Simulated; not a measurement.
Sc3Al: what symmetry allows forces and stress to be

```xyz
4
Lattice="4.6303 0.0143 -0.0143 0.0143 4.3696 -0.2659 -0.0143 -0.2659 4.3696" Properties=species:S:1:pos:R:3 pbc="T T T"
Sc    2.1910   -0.1307    2.1722
Sc   -0.0129    2.0018    2.1019
Sc    2.2053    2.1975   -0.1352
Al    0.2469    0.0494   -0.0494
```

These are results of an electronic-structure code, DFT PBE, scalar-relativistic, plane waves, PAW, not measurements.

Cutoff 420 eV; k points 8×8×8 on the computed 4-atom cell (Γ-centred); Gaussian smearing, width 0.10 eV; no spin polarisation.

This distorted cell has space group Cm, with 2 operations.

**Question.** Without a calculation: in which directions can each atom feel a force?

**Answer.** A force must be left unchanged by every operation that keeps its atom in place, so it lies in the space that those operations leave fixed. Atoms that the group maps onto each other feel forces of one size.
```json
{"atom": "Sc1", "site symmetry": "1", "operations at the site": "1", "equivalent to atom": "1", "allowed force (Cartesian)": "any direction"}
{"atom": "Sc2", "site symmetry": "m", "operations at the site": "2", "equivalent to atom": "2", "allowed force (Cartesian)": "in the plane normal to (0.00, 0.71, 0.71)"}
{"atom": "Sc3", "site symmetry": "1", "operations at the site": "1", "equivalent to atom": "1", "allowed force (Cartesian)": "any direction"}
{"atom": "Al4", "site symmetry": "m", "operations at the site": "2", "equivalent to atom": "4", "allowed force (Cartesian)": "in the plane normal to (0.00, 0.71, 0.71)"}
```

That leaves 7 independent force components of 12, tied by 2 conditions that the forces sum to zero, so 5 remain. A relaxation in this cell that keeps the symmetry moves the atoms in these directions alone.

**Question.** And the stress tensor?

**Answer.** It must be invariant under the point group, which leaves 4 independent components: yy = zz. Further linear relations between components hold in this frame.

**Question.** Do the computed values obey this?

**Answer.** Yes. Forces (eV/Å):
```
Sc1  0.657  0.002  0.035
Sc2 -0.216  0.164 -0.164
Sc3  0.657 -0.035 -0.002
Al4 -1.098 -0.132  0.132
```

Stress (GPa, compression positive, xx yy zz yz xz xy): -1.30 2.81 2.81 6.50 0.08 -0.08. The program imposes the same operations on density, forces and stress, so this confirms the analysis and is no independent test of the calculation.

The PBE single point behind this (4 atoms in its input) took 50 s of wall time on one thread (processor not recorded). Launch command: `dft run input.yaml --threads 1 --pin off --max-ram 1331MiB --backend cpu --events-out ev --progress --plain --runs-dir out`. The program was a development build.
